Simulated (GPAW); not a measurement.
MgSe in GPAW: the effect of strain biaxial xy

The system is MgSe.

```
CELL_PARAMETERS angstrom
0.00000 2.61648 2.72550
2.61648 0.00000 2.72550
2.61648 2.61648 0.00000
ATOMIC_POSITIONS crystal
Se 0.50000 0.50000 0.50000
Mg 0.00000 0.00000 0.00000
```

Alike in all runs:

- Program: GPAW 26.7.0
- Task: band structure
- Functional: PBEsol
- Potentials or basis: PAW data sets generated in the run's folder for this functional
- Cutoff: 800 eV
- Basis: pw
- k mesh: 8 × 8 × 8
- Occupations: fermi-dirac, width 0.05 eV
- Spin: no spin polarisation
- Maxiter: 150
- Band path: GXYSGZS1NPY1Z,XP
- Band points: 100

Q: One run gave: gap on the mesh 1.63 eV; pressure -2.3 GPa. Which strain biaxial xy did it use?
A. -0.01
B. 0.04
C. 0.02
D. 0.01
E. -0.04

A: C.

```tsv
strain biaxial xy	gap on the mesh (eV)	pressure (GPa)
-0.04	1.72	6.6
-0.02	1.75	2.9
-0.01	1.76	1.4
0	1.78	0.0
0.01	1.70	-1.2
0.02	1.63	-2.3
0.04	1.50	-4.2
```

Caveats: the density grid can change from cell to cell, which puts small steps into energies and stress.

Cost: 7 timed runs behind this (PBEsol band structure; inputs of 2 atoms) needed 71 s to 1.8 min of wall time each (median 1.7 min), on one thread of Arm Neoverse V1. The hosts were shared, so the times are rough.
